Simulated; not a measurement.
ScAs (Fm-3m): the size of the finite step

```
Sc As
1.0
     0.00000    2.70519    2.70519
     2.70519    0.00000    2.70519
     2.70519    2.70519    0.00000
Sc As
1 1
Direct
  0.00000 0.00000 0.00000
  0.50000 0.50000 0.50000
```

Computed, not measured; unless marked otherwise by PBEsol, PAW on the program's default frozen-core files (fitted under PBE), scalar-relativistic. k mesh 14×14×14, strains of ±0.005, Fermi-Dirac smearing of 0.100 eV, cutoff 420 eV. The cell was relaxed by PAW under this functional.

Elastic constants come from stresses at strains of ±0.005 (two-point stencil): C11 = 213.4, C12 = 32.2, C44 = 40.8 GPa. What does an amplitude of 0.02 give?

C11 = 215.0, C12 = 32.1, C44 = 40.8 GPa. Nothing moves by 1 %.

Keep in mind: frozen-core PAW files fitted under PBE, their cores solved anew for the functional of the run; responses of metals move with mesh and smearing.

Of two timed runs behind this (PBEsol elastic-constant; inputs of 2 atoms), the shorter took 58 s of wall time and the longer 61 s, on one thread of Intel Xeon Platinum 8259CL (Skylake/Cascade Lake). The hosts were shared with other jobs. The program was a development build.
